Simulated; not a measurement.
## MnPd: changes ranked by their effect on the pressure

```xyz
2
Lattice="3.1101 0.0000 0.0000 0.0000 3.1101 0.0000 0.0000 0.0000 3.1101" Properties=species:S:1:pos:R:3 pbc="T T T"
Mn    0.0000    0.0000    0.0000
Pd    1.5551    1.5551    1.5551
```

Atom numbers follow the list: Mn1, Pd2.

Conventional cell: a = 3.110 Å, b = 3.110 Å, c = 3.110 Å, α = 90.00°, β = 90.00°, γ = 90.00°. Mn (atom 1) is surrounded by 8 Pd at 2.69 Å. Around Pd (atom 2) lie 8 Mn at 2.69 Å.

Structure from Materials Project entry mp-1902 (possibly hypothetical), not relaxed further.

The magnetic state is the one reached from the start moments; no search over orders was made, so it needn't be the ground state.

The calculation used an electronic-structure code, DFT, r2SCAN, all-electron LAPW, scalar-relativistic.

Sampling and basis: a Γ-centred 11×11×11 k mesh, Fermi–Dirac smearing of 0.05 eV, basis error target 0.25 meV/atom, spin-polarised from start moments Mn1 4 μB.

In this reference run the pressure is 0.4 GPa (positive in compression). Each change below is made alone, on the same k mesh, with fractional coordinates held unless an atom is moved; x, y and z are the Cartesian axes.

Q: One change shifts the pressure by +0.6 GPa. Which?
A. equal xy, yz and zx engineering shear strains of +4 %
B. volume scaled by 0.97
C. volume scaled by 1.03
D. atom 1 (Mn) moved by (0.0173, 0.0173, 0.0173) Å

A: A. The others give: volume scaled by 1.03, -3.7 GPa; atom 1 (Mn) moved by (0.0173, 0.0173, 0.0173) Å, 0.0 GPa; volume scaled by 0.97, +4.5 GPa.

Timing: 5 timed runs behind this (inputs of 2 atoms) took 54 s to 4.2 min of wall time each (median 62 s), on one thread (processor not recorded). The program was a development build.
